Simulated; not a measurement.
# A run on Al$_{3}$Ni$_{5}$ that went wrong

The input below was meant for crystalline Al$_{3}$Ni$_{5}$, with PBE, plane waves and PAW.

```yaml
crystal:
  lattice:
    - [3.2778494058, -3.7004715487, 0.0]
    - [3.2778494058, 3.7004715487, 0.0]
    - [0.0, 0.0, 3.72527337]
  atoms:
    - { symbol: Al, position: [0.5, 0.5, 0.0] }
    - { symbol: Al, position: [0.77873701, 0.22126299, 0.5] }
    - { symbol: Al, position: [0.5, 0.0, 0.0] }
    - { symbol: Ni, position: [0.0, 0.0, 0.0] }
    - { symbol: Ni, position: [0.0, 0.5, 0.0] }
    - { symbol: Ni, position: [0.22126299, 0.77873701, 0.5] }
    - { symbol: Ni, position: [0.27589205, 0.27589205, 0.5] }
    - { symbol: Ni, position: [0.72410795, 0.72410795, 0.5] }
basis:
  ecutwfc: 420
kpoints:
  mp_grid: { grid: [8, 8, 10] }
hamiltonian:
  xc: pbe
scf:
  occupations: { method: gaussian, width: 0.1 }
  max_iter: 51
output:
  forces: true
  stress: true
  eigenvalues: true
```

Command:

```bash
dft run input.yaml --threads 2 --pin off --max-ram 5120MiB --backend cpu --events-out ev --progress --plain --runs-dir out
```

The program printed (HF is the Harris–Foulkes energy, dr2 the density residual in eV):

```text
Pseudopotential: Al, paw, valence charge 3, recommended cutoff 420 eV (normal)
Pseudopotential: Ni, paw, valence charge 18, recommended cutoff 420 eV (normal)
Crystal: 8 atoms, lattice volume = 90.372 Å³
Basis set: ecut = 420 eV, 1775 PW (Γ), exchange–correlation on 72×72×50 points (8 copies of the dense FFT grid, shifted against one another)
Bands: 60, of which v1, the nominal top of the filled ones, is band 50 counted from 1 (49 counted from 0)
Symmetry: 2 space group operations
Space group: Pm (ITA 6), of the structure as read, at distance tolerance 4.5e-5 Å
k-points: 204 of 640 (time reversal used)
Initial density: superposition of atomic densities, corrected by the library's trained network
SCF iter   1: HF=-30813.813765 eV  Δρ=1.09e-2  dr2=9.00e-2
SCF iter   2: HF=-30813.808354 eV  Δρ=4.15e-3  dr2=1.52e-2
SCF iter   3: HF=-30813.807284 eV  Δρ=9.88e-4  dr2=1.27e-3
SCF iter   4: HF=-30813.807207 eV  Δρ=2.04e-4  dr2=7.06e-5
SCF iter   5: HF=-30813.807381 eV  Δρ=1.85e-4  dr2=2.37e-5
SCF iter   6: HF=-30813.807377 eV  Δρ=5.39e-5  dr2=2.35e-6
SCF iter   7: HF=-30813.807377 eV  Δρ=1.13e-5  dr2=1.46e-7
SCF iter   8: F=-30813.807377 eV  HF=-30813.807377 eV  Δρ=4.75e-6  dr2=1.78e-8
SCF 1 converged in 8 iterations: F = -30813.807377 eV  dr2 = 1.78e-8
SCF converged after 8 iterations
Free energy (F): -30813.807377 eV
E sigma→0 (E₀):  -30813.796513 eV
Entropy (-TS):   -0.021727 eV (-2.716 meV/atom)
Fermi energy:    15.442980 eV
--- Forces (eV/Å), atoms counted from 1 ---
  atom   1  Al    -0.00157509     0.73422091    -0.00000000
  atom   2  Al     1.68028134    -0.25073258    -0.00000000
  atom   3  Al    -1.68648259     0.14070816     0.00000000
  atom   4  Ni    -0.38185754     0.39689113     0.00000000
  atom   5  Ni    -0.14788430     0.21170553     0.00000000
  atom   6  Ni     0.10377229    -0.84243727    -0.00000000
  atom   7  Ni     0.19940677    -0.41050059    -0.00000000
  atom   8  Ni     0.23434386     0.02014496    -0.00000000
--- Stress (GPa, compression-positive) ---
       13.026785       5.787868      -0.000000
        5.787866       9.293580      -0.000000
       -0.000000      -0.000000       8.909907
  P = ⅓ Tr σ = 10.4101 GPa (104.101 kbar)
```

Problem. Which fault does the input hold?
A. A functional's name that the program doesn't know
B. Lattice vectors in bohr read as angstrom
C. Fixed occupations on a metal
D. Two atoms' positions swapped
E. An atom listed twice

Solution. D. Two unlike atoms sit on each other's sites. The cure is the atoms on their own sites.

Fix (which also takes the iteration limit of the reference run):

```diff
 crystal:
   atoms:
-    - { symbol: Al, position: [0.5, 0.0, 0.0] }
+    - { symbol: Al, position: [0.22126299, 0.77873701, 0.5] }
-    - { symbol: Ni, position: [0.22126299, 0.77873701, 0.5] }
+    - { symbol: Ni, position: [0.5, 0.0, 0.0] }
 scf:
-  max_iter: 51
```

The mended run converges, with a pressure of 6.87 GPa, a largest force of 0.042 eV/Å, no gap. The faulty run's energy lay 217 meV per atom higher.

The mended run took 59 s on 2 threads of Intel(R) Xeon(R) Processor @ 2.50GHz (Skylake/Cascade Lake), with other jobs on the host, peak memory 0.73 GiB.